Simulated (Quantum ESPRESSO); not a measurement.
HfS2 under changes of volume

One of the cells (23.157 Å³/atom); the others are scaled copies at fixed shape and fractional positions:

```
Hf S
1.0
     3.63966    0.00000    0.00000
    -1.81983    3.15204    0.00000
     0.00000    0.00000    6.05556
Hf S
1 2
Direct
  0.00000 0.00000 0.00000
  0.33333 0.66667 0.23605
  0.66667 0.33333 0.76395
```

The cell is a database's computed one.

| Quantity | Value |
| --- | --- |
| Program | Quantum ESPRESSO 7.5 |
| Functional | PBEsol |
| Potentials or basis | PseudoDojo 0.4.1 SR PBEsol standard |
| Cutoff | 789 eV |
| Density cutoff | 3157 eV |
| k mesh | 8 × 8 × 5 |
| Occupations | fermi-dirac, width 0.05 eV |
| Spin | no spin polarisation |

| volume (Å³/atom) | energy over the lowest point (meV/atom) | pressure (GPa) | gap on the mesh (eV) | largest force (eV/Å) |
| --- | --- | --- | --- | --- |
| 21.768 | ? | ? | ? | ? |
| 22.231 | 3.85 | 2.4 | 1.09 | 0.478 |
| 22.694 | 0.00 | 0.3 | 1.12 | 0.208 |
| 23.157 | 1.99 | -1.6 | 1.14 | 0.043 |
| 23.620 | 9.26 | -3.4 | 1.16 | 0.276 |
| 24.084 | 21.28 | -4.9 | 1.18 | 0.492 |
| 24.547 | 37.60 | -6.3 | 1.19 | 0.694 |

Problem. What does the run at 21.768 Å³/atom give?

Solution. Energy over the lowest point 14.19 meV/atom; pressure 4.8 GPa; gap on the mesh 1.07 eV; largest force 0.769 eV/Å.

Worked out: A Birch-Murnaghan fit of order 3 (a polynomial in V^(-2/3)) to the other rows has its minimum at 22.76 Å³/atom with B0 = V·E''(V) = 98 GPa and B' = 4.1 at fixed shape and positions, which overstates the stiffness. It gives 14.17 meV/atom at 21.768 Å³/atom, against the run's 14.19, and -dE/dV = 4.8 GPa, against 4.8. A straight line through the other rows of the gap, of slope 1.01 eV per unit of ln V, extrapolates to 1.07 eV, against the run's 1.07.

Energies are extrapolated to zero smearing.

Caveats: spin-orbit coupling is left out, which moves the levels of the heavy elements; an odd mesh through Γ misses points on the zone boundary, where band edges often lie; this functional lacks dispersion, which binds the layers, so the pressure and a relaxed spacing across them are unreliable.

Timing: 7 timed runs behind this (PBEsol single point; inputs of 3 atoms) took 49 to 54 s of wall time each (median 50 s), on one thread of Arm Neoverse V1. Launch command: `OMP_NUM_THREADS=1 pw.x -in pw.in > pw.out`. The hosts were shared with other jobs.
